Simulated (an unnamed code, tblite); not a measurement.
CdPdF₆: GFN1-xTB, run from Python

These are simulated results from tblite 0.8.0, not measurements. The cell began as a measured structure and was relaxed with r2SCAN in plane waves (unnamed code). All runs are without spin polarisation.

The symmetry is R-3 (No. 148, trigonal); conventional cell a = 5.085 Å, c = 14.463 Å, 13.49 Å³ an atom. Cd is surrounded by 6 F at 2.23 Å; Pd is surrounded by 6 F at 1.92 Å; F is surrounded by 1 Pd at 1.92 Å and 1 Cd at 2.23 Å.

tblite solves periodic systems at the zone centre alone, so the script builds a cluster of 2×2×1 conventional cells (96 atoms), which folds in a coarse mesh of k points.

Input script:

```python
import json
from ase import Atoms
from ase.build import make_supercell
from ase.units import Bohr, GPa, Hartree
from tblite.interface import Calculator

atoms = Atoms(['Cd', 'Pd', 'F', 'F', 'F', 'F', 'F', 'F'],
              cell=[[2.54233659, 1.46781871, 4.82091773], [-2.54233659, 1.46781871, 4.82091773], [0.0, -2.93563743, 4.82091773]],
              scaled_positions=[[0.5, 0.5, 0.5], [0.0, 0.0, 0.0], [0.221478523, 0.610748952, 0.935146247], [0.935146247, 0.221478523, 0.610748952], [0.610748952, 0.935146247, 0.221478523], [0.778521477, 0.389251048, 0.064853753], [0.064853753, 0.778521477, 0.389251048], [0.389251048, 0.064853753, 0.778521477]],
              pbc=True)
cluster = make_supercell(atoms, [[0, 2, -2], [2, -2, 0], [-1, -1, -1]])
calc = Calculator('GFN1-xTB', cluster.numbers, cluster.positions / Bohr, lattice=cluster.cell[:] / Bohr, periodic=cluster.pbc)
calc.set('temperature', 0.02 / Hartree)
calc.set('max-iter', 150)
res = calc.singlepoint()
levels = res.get('orbital-energies') * Hartree
nv = round(res.get('orbital-occupations').sum() / 2)
cells = len(cluster) // len(atoms)
out = {'energy_per_cell': res.get('energy') * Hartree / cells, 'homo': levels[nv - 1], 'lumo': levels[nv],
       'stress': (-res.get('virial') * Hartree / cluster.get_volume() / GPa).tolist(), 'charges': res.get('charges')[:len(atoms)].tolist(), 'electrons': 2 * nv / cells}
json.dump(out, open('results.json', 'w'))
for key, value in out.items():
    print(key, value)
```

Command: `python run.py`.

What it printed:

```
------------------------------------------------------------
  cycle        total energy    energy error   density error
------------------------------------------------------------
      1     -413.1052719303  -4.1286132E+02   8.9286108E-01
      2     -407.5055744568   5.5996975E+00   7.4138863E-01
      3     -427.6085358104  -2.0102961E+01   4.1073714E-01
      4     -431.5314794708  -3.9229437E+00   2.1817822E-01
      5     -433.6552221625  -2.1237427E+00   7.9329405E-02
      6     -433.6788427174  -2.3620555E-02   7.5001346E-02
      7     -433.8071917330  -1.2834902E-01   5.0700771E-03
      8     -433.8076846618  -4.9292880E-04   2.2281773E-03
      9     -433.8077553226  -7.0660759E-05   1.3471190E-04
     10     -433.8077560610  -7.3842244E-07   8.1826203E-05
     11     -433.8077562618  -2.0079494E-07   4.2644595E-05
     12     -433.8077562746  -1.2809892E-08   2.8328026E-05
     13     -433.8077562858  -1.1122040E-08   2.8528300E-06
------------------------------------------------------------

energy_per_cell -983.7091930546932
homo -16.556370937064955
lumo -14.821083537403142
stress [[0.014617269263793356, -0.000543766989286477, 8.489829239435876e-06], [-0.0005437669892865222, 0.013989733885067723, -7.502963679589729e-06], [8.48982923947256e-06, -7.502963679556773e-06, 0.38888164447031304]]
charges [0.4366784174921069, 0.7655179794675815, -0.20037148945471128, -0.20037316529815596, -0.200371881815272, -0.20037050162903136, -0.2003705029610936, -0.2003690407734049]
electrons 54.0
```

The cycle table is in hartree for the whole cluster, and the lines after it are in eV (the energy for one cell). The printed stress is in GPa and positive in compression, and the pressure is its mean diagonal.

GFN1-xTB gives a gap of 1.74 eV. On the same cell, plane-wave PBE (unnamed code, 6×6×6 k points and the special points) gives a gap of 1.93 eV and r2SCAN a gap of 2.37 eV; on shared hosts these took about 16 and 34 core-seconds on the 8-atom cell. Semilocal gaps usually lie below measured ones. xTB was fitted to molecules, so gaps, charges and pressures of solids can be far off, and the gap also depends on the size of the cluster.

The same script was run on cells scaled at fixed shape and fractional coordinates:

```csv
volume (Å³/atom),energy (meV/atom),"pressure (GPa, positive in compression)",gap (eV)
11.87,55.1,12.02,2.35
12.68,12.7,5.15,2.01
13.49,0.0,0.14,1.74
14.30,9.1,-3.54,1.51
15.11,34.2,-6.26,1.33
```

A Birch-Murnaghan fit puts the minimum at 13.52 Å³/atom, 0.2 % above the given cell, with a bulk modulus of 70.7 GPa at fixed shape.

xTB was fitted mostly to molecules, and a small cluster samples few k points, so gaps, pressures and kinks along a curve can be far from a solid's.

Spin-orbit coupling is left out.
